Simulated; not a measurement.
# TaO2F: the cost of one run

Computed with an electronic-structure code (DFT PBE, scalar-relativistic, plane waves, PAW, unless a step's input says otherwise).

## Step 1: The system as given

Symmetry: P4/mmm, No. 123, tetragonal system. Conventional cell: a = 3.889 Å, b = 3.889 Å, c = 4.109 Å, α = 90.00°, β = 90.00°, γ = 90.00°. Around Ta (site symmetry 4/mmm) lie 4 O at 1.94 Å and 2 F at 2.05 Å. O (site symmetry mmm) has 2 Ta at 1.94 Å as nearest neighbours. F (site symmetry 4/mmm) has 2 Ta at 2.05 Å as nearest neighbours.

As a file:

```cif
data_structure
_symmetry_space_group_name_H-M 'P 1'
_symmetry_Int_Tables_number 1
_cell_length_a 3.8890
_cell_length_b 3.8890
_cell_length_c 4.1091
_cell_angle_alpha 90.000
_cell_angle_beta 90.000
_cell_angle_gamma 90.000
_cell_volume 62.15
loop_
_atom_site_label
_atom_site_type_symbol
_atom_site_fract_x
_atom_site_fract_y
_atom_site_fract_z
_atom_site_occupancy
Ta1 Ta 0.00000 0.00000 0.00000 1
O1 O 0.00000 0.50000 0.00000 1
O2 O 0.50000 0.00000 0.00000 1
F1 F 0.00000 0.00000 0.50000 1
```

The structure comes from the Materials Project (structure only).

## Step 2: Random moves and strain, cell strained

The change: strain xx, yy, zz, yz, xz, xy = +3.2, +5.2, -0.1, +3.0, +0.6, +1.9 %; atoms moved by 0.10 Å root mean square, at most 0.12 Å.

The input, input.yaml:

```yaml
crystal:
  lattice:
    - [4.0118169928, 0.0728417192, 0.0222453088]
    - [0.0728417192, 4.0910367376, 0.1166712]
    - [0.0235040291, 0.12327288, 4.1037130842]
  atoms:
    - { symbol: Ta, position: [-0.0224991257, 0.0193441055, 0.0094911387] }
    - { symbol: O, position: [0.020694053, 0.4766394792, -0.0070575134] }
    - { symbol: O, position: [0.4988171888, -0.0126869356, -0.0102139254] }
    - { symbol: F, position: [0.0029878839, 0.0167007796, 0.5077827337] }
basis:
  ecutwfc: 420
kpoints:
  mp_grid: { grid: [8, 8, 8] }
hamiltonian:
  xc: pbe
scf:
  occupations: { method: gaussian, width: 0.02 }
output:
  forces: true
  stress: true
  eigenvalues: true
  populations: true
  write_density: true
  write_potential: true
  elf: true
  volumetric_format: npy
```

Started as:

```bash
dft run input.yaml --threads 1 --pin off --max-ram 1331MiB --backend cpu --events-out ev --progress --plain --runs-dir out
```

**Question.** How long does this run take on 1 thread of Arm Neoverse N1, shared host, and how much memory does it need?

About 86 s, with a peak of 0.58 GiB.
